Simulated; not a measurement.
## Mo₂As₃: competing structures

All numbers below come from an electronic-structure code, DFT PBE, scalar-relativistic, plane waves, PAW. All cells share a 420 eV cutoff and Γ-centred k meshes spaced at most 0.3 Å⁻¹ (0.19 for metals, 2π included).

All energies are static (0 K, no zero-point motion). Larger cells and other orderings weren't all tried, so the list isn't exhaustive. For metals, differences of a few meV/atom aren't resolved. No run is spin-polarised.

```tsv
#	started from	space group	atoms	V (Å³/atom)	ΔE (meV/atom)	gap on mesh (eV)
1	database cell	C2/m (No. 12)	10	17.6	0	0.00
2	A-type sesquioxide type, changed	P-3m1 (No. 164)	5	17.7	353	0.00
3	sites of a reported Mg3P2 cell	Pn-3m (No. 224)	10	21.1	867	0.00
```

The lowest structure: Space group C2/m (No. 12), monoclinic, a = 13.521 Å, b = 3.254 Å, c = 9.726 Å, β = 124.7°. Mo on Wyckoff site i (2 atoms of the primitive cell) has 6 As at 2.53–2.60 Å, 2 Mo at 2.95 Å and 3 Mo at 3.25–3.30 Å; around Mo on Wyckoff site i (2 atoms of the primitive cell) lie 6 As at 2.54–2.61 Å, 2 Mo at 2.96 Å and 3 Mo at 3.25–3.30 Å; As on Wyckoff site i (2 atoms of the primitive cell) has 4 Mo at 2.54–2.61 Å; As on Wyckoff site i (2 atoms of the primitive cell) is coordinated by 4 Mo at 2.53–2.61 Å; As on Wyckoff site i (2 atoms of the primitive cell) has 1 As at 2.50 Å and 4 Mo at 2.57–2.59 Å. Its energy against the elements is -0.27 eV/atom. The zero of energy is the lowest elemental structures computed at the same level; no fitted shifts are applied.

```
Mo As
1.0
     6.76050   -1.62712    0.00000
     6.76050    1.62712    0.00000
    -5.53842    0.00000    7.99538
Mo As
4 6
Direct
  0.24761 0.24761 0.37190
  0.75239 0.75239 0.62810
  0.35036 0.35036 0.13484
  0.64964 0.64964 0.86516
  0.12862 0.12862 0.04765
  0.87138 0.87138 0.95235
  0.41483 0.41483 0.68547
  0.58517 0.58517 0.31453
  0.10515 0.10515 0.62875
  0.89485 0.89485 0.37125
```

The second: Space group P-3m1 (No. 164), trigonal, a = 4.401 Å, c = 5.286 Å. Mo is coordinated by 8 As at 2.60–2.76 Å and 3 Mo at 2.96 Å; As on Wyckoff site a (1 atom of the primitive cell) has 6 Mo at 2.65 Å and 6 As at 3.14 Å; around As on Wyckoff site d (2 atoms of the primitive cell) lie 5 Mo at 2.60–2.76 Å and 6 As at 3.01–3.14 Å.

Timing: 7 of the runs behind this took 2.9 s to 2.8 min of wall time each (median 16 s), on 1 to 4 threads of Arm Neoverse V2 or Intel Xeon 6975P-C (Granite Rapids), where recorded. Launch command of the longest: `dft run input.yaml --threads 4 --pin off --max-ram 8192MiB --backend cpu --events-out ev --progress --plain --runs-dir out`. Some hosts were shared, so the times are rough. The program was a development build.
